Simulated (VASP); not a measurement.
# CsH (Pm-3m) in VASP: notebook

Runs on CsH. Level: PBE. Tasks: single point.

All numbers are computed with VASP 6.6.1; they aren't measurements. Logs are shortened: lines on timing, memory, paths and dates and some standing lists are left out, and cuts for length are marked.

## Step 1: Starting point

Symmetry: Pm-3m, No. 221, cubic system. Conventional cell: a = 3.818 Å, b = 3.818 Å, c = 3.818 Å, α = 90.00°, β = 90.00°, γ = 90.00°. Cs (site symmetry m-3m) has 8 H at 3.31 Å as nearest neighbours. H (site symmetry m-3m) is surrounded by 8 Cs at 3.31 Å.

The cell comes from a database or a generator and needn't be the stable form of this composition.

## Step 2: Single point, PBE

File INCAR:

```
ADDGRID = F ; ALGO = Normal
EDIFF = 1E-4 ; ENCUT = 550
GGA = PE ; ISIF = 2
ISMEAR = 0 ; LASPH = T
LCHARG = F ; LREAL = F
LWAVE = F ; NBANDS = 12
NELM = 100 ; PREC = Accurate
SIGMA = 0.05
```

File KPOINTS:

```
k-points
0
Gamma
  7 7 7
```

File POSCAR:

```
CsH
1.0
    3.8184085400      0.0000000000      0.0000000000
    0.0000000000      3.8184085400      0.0000000000
    0.0000000000      0.0000000000      3.8184085400
Cs H
1 1
Direct
    0.0000000000      0.0000000000      0.0000000000
    0.5000000000      0.5000000000      0.5000000000
```

Potentials or basis: VASP PAW PBE potentials, release 64 (Cs_sv, H).

Command:

```sh
> cat potpaw_PBE.64/Cs_sv/POTCAR potpaw_PBE.64/H/POTCAR > POTCAR
> mpirun -np 1 vasp_std > vasp.out
```

OUTCAR:

```text
EDIFF = 1E-4
   ENCUT = 550
   GGA = PE
   ISIF = 2
   ISMEAR = 0
   LASPH = T
   LREAL = F
   NELM = 100
   PREC = Accurate

 Found     20 irreducible k-points:

 Following reciprocal coordinates:
            Coordinates               Weight
  0.000000  0.000000  0.000000      1.000000
  0.142857  0.000000  0.000000      6.000000
  0.285714  0.000000  0.000000      6.000000
  0.428571  0.000000  0.000000      6.000000
  0.142857  0.142857  0.000000     12.000000
  0.285714  0.142857  0.000000     24.000000
   k-points           NKPTS =     20   k-points in BZ     NKDIM =     20   number of bands    NBANDS=     12
   number of dos      NEDOS =    301   number of ions     NIONS =      2
   total plane-waves  NPLWV =  27000
   dimension x,y,z NGX =    30 NGY =   30 NGZ =   30
   dimension x,y,z NGXF=    60 NGYF=   60 NGZF=   60
   ions per type =               1   1
   NGX,Y,Z   is equivalent  to a cutoff of  13.06, 13.06, 13.06 a.u.
   NGXF,Y,Z  is equivalent  to a cutoff of  26.12, 26.12, 26.12 a.u.
 SYSTEM =  unknown system
   PREC   = accura    normal or accurate (medium, high low for compatibility)
   ISTART =      0    job   : 0-new  1-cont  2-samecut
   ICHARG =      2    charge: 1-file 2-atom 10-const
   ISPIN  =      1    spin polarized calculation?
   LNONCOLLINEAR =      F non collinear calculations
   LSORBIT =      F    spin-orbit coupling
   LASPH  =      T    aspherical Exc in radial PAW
   ENCUT  =  550.0 eV  40.42 Ry    6.36 a.u.   7.30  7.30  7.30*2*pi/ulx,y,z
   NELM   =    100;   NELMIN=  2; NELMDL= -5     # of ELM steps
   EDIFF  = 0.1E-03   stopping-criterion for ELM
   LREAL  =      F    real-space projection
   EDIFFG = 0.1E-02   stopping-criterion for IOM
   NSW    =      0    number of steps for IOM
   IBRION =     -1    ionic relax: 0-MD 1-quasi-New 2-CG
   NFREE  =      0    steps in history (QN), initial steepest desc. (CG)
   ISIF   =      2    stress and relaxation
   ISYM   =      2    0-nonsym 1-usesym 2-fastsym
   POTIM  = 0.5000    time-step for ionic-motion
   TEBEG  =    0.0;   TEEND  =   0.0 temperature during run
   PSTRESS=    0.0 pullay stress
   NELECT =      10.0000    total number of electrons
   NUPDOWN=      -1.0000    fix difference up-down
   EMIN   =  10.00;   EMAX   =-10.00  energy-range for DOS
   EFERMI =   0.00;   METHOD = LEGACY
   ISMEAR =     0;   SIGMA  =   0.05  broadening in eV -4-tet -1-fermi 0-gaus
   EFERMI_NEDOS =   21; number of points for ismear=-14 and -15
   IALGO  =     38    algorithm
   IMIX   =      4    mixing-type and parameters
     AMIX     =   0.40;   BMIX     =  1.00
     AMIX_MAG =   1.60;   BMIX_MAG =  1.00
  volume/ion in A,a.u.               =      27.84       187.85
  Fermi-wavevector in a.u.,A,eV,Ry     =   0.923689  1.745519 11.608509  0.853201
  Thomas-Fermi vector in A             =   2.049353
   LORBIT       =      0    0 simple, 1 ext, 2 COOP (PROOUT), +10 PAW based schemes
   GGA     = PE    functional components
   LHFCALC =     F    Hartree Fock is set to
   AEXX    =    0.0000 exact exchange contribution
   IVDW    =     0    specifies the selected vdW correction
   LEPSILON=     F    determine dielectric tensor
   LRPA    =     F    only Hartree local field effects (RPA)
 non-spin polarized calculation
 Gauss-broadening in eV      SIGMA  =   0.05
  energy-cutoff  :      550.00
  volume of cell :       55.67
 maximum number of plane-waves:      1647
 NGX is ok and might be reduce to    30
   NGX = 15   NGY = 15   NGZ = 15

 number of electron      10.0000003 magnetization

 Free energy of the ion-electron system (eV)
  ---------------------------------------------------
  ext. energy  EPLUGINS =         0.00000000
  ---------------------------------------------------
  free energy    TOTEN  =        -4.44514744 eV

  energy without entropy =       -4.44514744  energy(sigma->0) =       -4.44514744

 E-fermi :   0.7654     XC(G=0):  -7.9430

 val. band max:        0.4491153515   @ k =   0.4286   0.4286   0.4286
 cond. band min:       3.4962484112   @ k =   0.4286   0.0000   0.0000
 fundamental gap:      3.0471330596
 Fermi energy:         0.7654192864

 k-point     1 :       0.0000    0.0000    0.0000
  band No.  band energies     occupation
      1     -21.1316      2.00000
      2      -7.2100      2.00000
      3      -7.2100      2.00000
      4      -7.2100      2.00000
      5      -1.2756      2.00000
      6       4.0512      0.00000
      7       4.0512      0.00000
      8       7.8447      0.00000
      9      10.0918      0.00000
     10      10.0918      0.00000
     11      10.0918      0.00000
     12      11.1139      0.00000

 k-point     2 :       0.1429    0.0000    0.0000
  band No.  band energies     occupation
      1     -21.1032      2.00000
      2      -7.5479      2.00000
      3      -7.1818      2.00000
      4      -7.1818      2.00000
      5      -0.9744      2.00000
      6       4.1721      0.00000
      7       4.4252      0.00000
      8       7.3927      0.00000
      9       8.8530      0.00000
     10       8.8530      0.00000
     11      10.1655      0.00000
     12      11.5789      0.00000

 k-point     3 :       0.2857    0.0000    0.0000
  band No.  band energies     occupation
      1     -21.0380      2.00000
      2      -8.2006      2.00000
      3      -7.1172      2.00000
      4      -7.1172      2.00000
      5      -0.3112      2.00000
      6       4.3156      0.00000
      7       4.4811      0.00000
      8       7.5769      0.00000
      9       7.5769      0.00000
     10       8.0499      0.00000
     11      10.3429      0.00000
     12      11.6183      0.00000

 k-point     4 :       0.4286    0.0000    0.0000
  band No.  band energies     occupation
      1     -20.9844      2.00000
      2      -8.6526      2.00000
      3      -7.0640      2.00000
      4      -7.0640      2.00000
      5       0.3272      2.00000
      6       3.4962      0.00000
      7       4.7830      0.00000
      8       6.8769      0.00000
      9       6.8769      0.00000
     10      10.4002      0.00000
     11      10.4994      0.00000
     12      10.5242      0.00000

 k-point     5 :       0.1429    0.1429    0.0000
  band No.  band energies     occupation
      1     -21.0751      2.00000
      2      -7.5503      2.00000
      3      -7.4721      2.00000
      4      -7.1541      2.00000
      5      -0.7256      2.00000
      6       4.3661      0.00000
      7       4.7825      0.00000
      8       6.8120      0.00000
      9       8.6724      0.00000
     10       8.7301      0.00000
     11       9.4320      0.00000
     12      10.8206      0.00000

 k-point     6 :       0.2857    0.1429    0.0000
  band No.  band energies     occupation
      1     -21.0105      2.00000
      2      -8.1548      2.00000
      3      -7.4247      2.00000
      4      -7.0905      2.00000
      5      -0.2155      2.00000
      6       4.3434      0.00000
      7       5.0718      0.00000
      8       6.9582      0.00000
      9       7.6803      0.00000
     10       8.3005      0.00000
     11       9.4315      0.00000
     12      11.0586      0.00000

 [... further k-points ...]

------------------------ aborting loop because EDIFF is reached ----------------------------------------

  FORCE on cell =-STRESS in cart. coord.  units (eV):
  Direction    XX          YY          ZZ          XY          YZ          ZX
  --------------------------------------------------------------------------------------
  -------------------------------------------------------------------------------------
  Total        0.1412925      0.1412925      0.1412925      0.0000000      0.0000000     -0.0000000
  in kB        4.0661407      4.0661407      4.0661407      0.0000000      0.0000000     -0.0000000
  external PRESSURE =       4.0661407 kB  Pullay stress =       0.0000000 kB

 VOLUME and BASIS-vectors are now :
 -----------------------------------------------------------------------------
  energy-cutoff  :      550.00
  volume of cell :       55.67
      direct lattice vectors                 reciprocal lattice vectors
     3.818408540  0.000000000  0.000000000     0.261889211  0.000000000  0.000000000
     0.000000000  3.818408540  0.000000000     0.000000000  0.261889211  0.000000000
     0.000000000  0.000000000  3.818408540     0.000000000  0.000000000  0.261889211

 POSITION                                       TOTAL-FORCE (eV/Angst)
 -----------------------------------------------------------------------------------
      0.00000      0.00000      0.00000         0.000000      0.000000      0.000000
      1.90920      1.90920      1.90920         0.000000      0.000000      0.000000
 -----------------------------------------------------------------------------------
    total drift:                                0.000000     -0.000000     -0.000000

  FREE ENERGIE OF THE ION-ELECTRON SYSTEM (eV)
  ---------------------------------------------------
  free  energy   TOTEN  =        -4.4451474425 eV

  energy  without entropy=       -4.4451474425  energy(sigma->0) =       -4.44514744
```

It took 7.9 s on 1 thread of Intel Xeon Platinum 8488C (Sapphire Rapids), shared host; peak memory 0.16 GiB.

The run converged, but some of its settings lie outside the range that counts as converged, so its numbers aren't taken as properties of the crystal.

Results:

```
Free energy            : -4.4451 eV
Pressure               : 0.4 GPa
Band gap on the k mesh : 3.05 eV, indirect (least direct gap 3.17 eV)
```

Caveat: spin-orbit coupling is left out, which moves the levels of the heavy elements; an odd mesh through Γ misses points on the zone boundary, where band edges often lie.

## Step 3: Single point, PBE

Changes to INCAR since step 2:

```diff
@@ -1,3 +1,3 @@
 ADDGRID = F ; ALGO = Normal
-EDIFF = 1E-4 ; ENCUT = 550
+EDIFF = 1E-6 ; ENCUT = 700
 GGA = PE ; ISIF = 2
```

KPOINTS is that of step 2.

POSCAR is that of step 2.

Potentials or basis: VASP PAW PBE potentials, release 64 (Cs_sv, H).

Command:

```sh
> cat potpaw_PBE.64/Cs_sv/POTCAR potpaw_PBE.64/H/POTCAR > POTCAR
> mpirun -np 1 vasp_std > vasp.out
```

Run time: 12 s. Hardware: 1 thread of Intel Xeon Platinum 8488C (Sapphire Rapids), shared host; peak memory 0.2 GiB.

The run converged, but some of its settings lie outside the range that counts as converged, so its numbers aren't taken as properties of the crystal.

What came out:

```yaml
Free_energy: -4.4453 eV
Pressure: 0.4 GPa
Band_gap_on_the_k_mesh: 3.05 eV, indirect (least direct gap 3.17 eV)
```

Caveat: spin-orbit coupling is left out, which moves the levels of the heavy elements; an odd mesh through Γ misses points on the zone boundary, where band edges often lie.

## Step 4: Single point, PBE

Changes to INCAR since step 3:

```diff
@@ -1,3 +1,3 @@
 ADDGRID = F ; ALGO = Normal
-EDIFF = 1E-6 ; ENCUT = 700
+EDIFF = 1E-6 ; ENCUT = 450
 GGA = PE ; ISIF = 2
```

File KPOINTS:

```
k-points
0
Gamma
  9 9 9
```

POSCAR is that of step 3.

Command:

```sh
> cat potpaw_PBE.64/Cs_sv/POTCAR potpaw_PBE.64/H/POTCAR > POTCAR
> mpirun -np 1 vasp_std > vasp.out
```

Wall time 10 s (1 thread of Intel Xeon Platinum 8488C (Sapphire Rapids), shared host); peak memory 0.15 GiB.

These settings aren't checked as converged: the numbers below hold their error.

What came out:

```
Free energy            : -4.4446 eV
Pressure               : 0.4 GPa
Band gap on the k mesh : 2.90 eV, indirect (least direct gap 3.01 eV)
```

Caveat: spin-orbit coupling is left out, which moves the levels of the heavy elements; an odd mesh through Γ misses points on the zone boundary, where band edges often lie.

## Step 5: Single point, PBE

Changes to INCAR since step 4:

```diff
@@ -1,3 +1,3 @@
 ADDGRID = F ; ALGO = Normal
-EDIFF = 1E-6 ; ENCUT = 450
+EDIFF = 1E-6 ; ENCUT = 550
 GGA = PE ; ISIF = 2
```

KPOINTS is that of step 4.

POSCAR is that of step 4.

Command:

```sh
> cat potpaw_PBE.64/Cs_sv/POTCAR potpaw_PBE.64/H/POTCAR > POTCAR
> mpirun -np 1 vasp_std > vasp.out
```

It took 14 s on 1 thread of Intel Xeon Platinum 8488C (Sapphire Rapids), shared host; peak memory 0.17 GiB.

These settings aren't checked as converged: the numbers below hold their error.

Results:

```yaml
Free_energy: -4.4451 eV
Pressure: 0.4 GPa
Band_gap_on_the_k_mesh: 2.90 eV, indirect (least direct gap 3.01 eV)
```

Caveat: spin-orbit coupling is left out, which moves the levels of the heavy elements; an odd mesh through Γ misses points on the zone boundary, where band edges often lie.

## Step 6: Single point, PBE

File INCAR:

```
SYSTEM = CsH
PREC = Accurate ; ENCUT = 500
EDIFF = 1E-6 ; ISMEAR = 0
SIGMA = 0.02 ; LREAL = .FALSE.
LASPH = .TRUE. ; NELM = 100
ALGO = Normal ; ISIF = 2
LWAVE = .FALSE. ; LCHARG = .FALSE.
GGA = PE
```

File KPOINTS:

```
Automatic mesh
0
G
  3 3 3
  0 0 0
```

POSCAR is that of step 5.

Potentials or basis: VASP PAW PBE potentials, release 64 (Cs_sv_GW, H_GW).

Command:

```sh
> cat potpaw_PBE.64/Cs_sv_GW/POTCAR potpaw_PBE.64/H_GW/POTCAR > POTCAR
> mpirun -np 1 vasp_std > vasp.out
```

It took 4 s on 1 thread of Intel Xeon 6975P-C (Granite Rapids), shared host; peak memory 0.16 GiB.

The run converged. Its results:

```yaml
Free_energy: -6.1273 eV
Pressure: 0.3 GPa
Band_gap_on_the_k_mesh: 3.98 eV, indirect (least direct gap 4.12 eV)
```

Levels at points of the mesh, in eV from the valence-band top:
```
           k point  band 3  band 4  band 5  band 6  band 7  band 8
(0.00, 0.00, 0.00)   -7.25   -7.25   -1.34    4.01    4.01    7.79
```

Caveat: the k mesh is coarse (spacing up to 0.55 Å⁻¹), so the values aren't converged; spin-orbit coupling is left out, which moves the levels of the heavy elements; an odd mesh through Γ misses points on the zone boundary, where band edges often lie.

## Step 7: The reference run

An earlier run on the cell as given: functional PBE; potentials or basis VASP PAW PBE potentials, release 64 (Cs_sv, H); cutoff 520 eV; k mesh 7 × 7 × 7; occupations fermi-dirac, width 0.05 eV; no spin polarisation.

* Pressure: 0.4 GPa
* Band gap on the k mesh: 3.05 eV, indirect (least direct gap 3.17 eV)
